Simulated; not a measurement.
## SiO₂: gradients before and after relaxing the atoms

Start: a COD entry (perhaps calculated rather than measured).

Space group I2_12_12_1 (No. 24); a = 4.1154, b = 4.4201, c = 15.5724 Å.

| site | Wyckoff | site symmetry | x | y | z |
| --- | --- | --- | --- | --- | --- |
| Si1 | 4c | ..2 | 0.0000 | 0.2500 | 0.3113 |
| Si3 | 4c | ..2 | 0.5000 | 0.7500 | 0.0617 |
| O5 | 8d | 1 | 0.7382 | 0.5694 | 0.1271 |
| O9 | 4a | 2.. | 0.8224 | 0.0000 | 0.2500 |
| O11 | 4b | .2. | 0.7500 | 0.0531 | 0.5000 |

One atom of each set is listed; the run and its k-mesh use a cell of 12 atoms with edges of 8.35, 8.35, 8.35 Å.

The numbers come from a DFT calculation (PBE, plane waves and PAW (field gradients read without the response of the frozen cores, which leaves them typically 4 to 6 % off), scalar-relativistic, 420 eV cutoff, Γ-centred 7×7×7 k-points, Fermi–Dirac smearing 0.02 eV).

The largest force at the start is 0.60 eV/Å. Relaxing the ions at fixed cell moves them by 0.024 Å at most (atom 5, O) and 0.017 Å rms. End positions:

Si1 (0.0000, 0.2500, 0.3108)
Si3 (0.5000, 0.7500, 0.0627)
O5 (0.7397, 0.5659, 0.1282)
O9 (0.8224, 0.0000, 0.2500)
O11 (0.7500, 0.0563, 0.5000)

| site | moved (Å) | first shell before | first shell after | V_zz before (10²¹ V/m²) | η before |
| --- | --- | --- | --- | --- | --- |
| Si1 | 0.008 | 4 O at 1.63–1.65 Å | 4 O at 1.63–1.65 Å | 1.15 | 0.78 |
| Si3 | 0.014 | 4 O at 1.62–1.66 Å | 4 O at 1.64–1.66 Å | 4.31 | 0.07 |
| O5 | 0.024 | 2 Si at 1.62–1.65 Å, angle 121° | 2 Si at 1.64–1.65 Å, angle 120° | 9.15 | 0.64 |
| O9 | 0.000 | 2 Si at 1.63 Å, angle 127° | 2 Si at 1.63 Å, angle 127° | 9.09 | 0.55 |
| O11 | 0.014 | 2 Si at 1.66 Å, angle 117° | 2 Si at 1.66 Å, angle 118° | 9.28 | 0.88 |

Q: How do the gradients change?

A: 

```json
{"site": "Si1", "V_zz after": "1.18", "η after": "0.53", "change of V_zz": "+0.03"}
{"site": "Si3", "V_zz after": "4.33", "η after": "0.05", "change of V_zz": "+0.02"}
{"site": "O5", "V_zz after": "9.00", "η after": "0.69", "change of V_zz": "-0.15"}
{"site": "O9", "V_zz after": "9.01", "η after": "0.54", "change of V_zz": "-0.08"}
{"site": "O11", "V_zz after": "9.53", "η after": "0.83", "change of V_zz": "+0.25"}
```

The largest change of V_zz is on O11, from 9.28 to 9.53. In per cent, |V_zz| changes by +1 to +3 on Si, -2 to +3 on O (all sites that start above 0.5). Where |V_zz| stays above 0.1, η moves most on Si1, from 0.78 to 0.53.

Before: At this cell the principal stresses reach 6 GPa in size with PBE, which can matter for small gradients.
After: At this cell the principal stresses reach 5 GPa in size with PBE, which can matter for small gradients.

Time and hardware: of two timed runs behind this (inputs of 12 atoms), the shorter needed 61 s of wall time and the longer 2.1 min, on one thread of Intel Xeon Platinum 8259CL (Skylake/Cascade Lake). Launch command: `dft run input.yaml --threads 1 --pin off --max-ram 3072MiB --backend cpu --events-out ev --progress --plain --runs-dir out`. The hosts were shared with other jobs. The program was a development build.
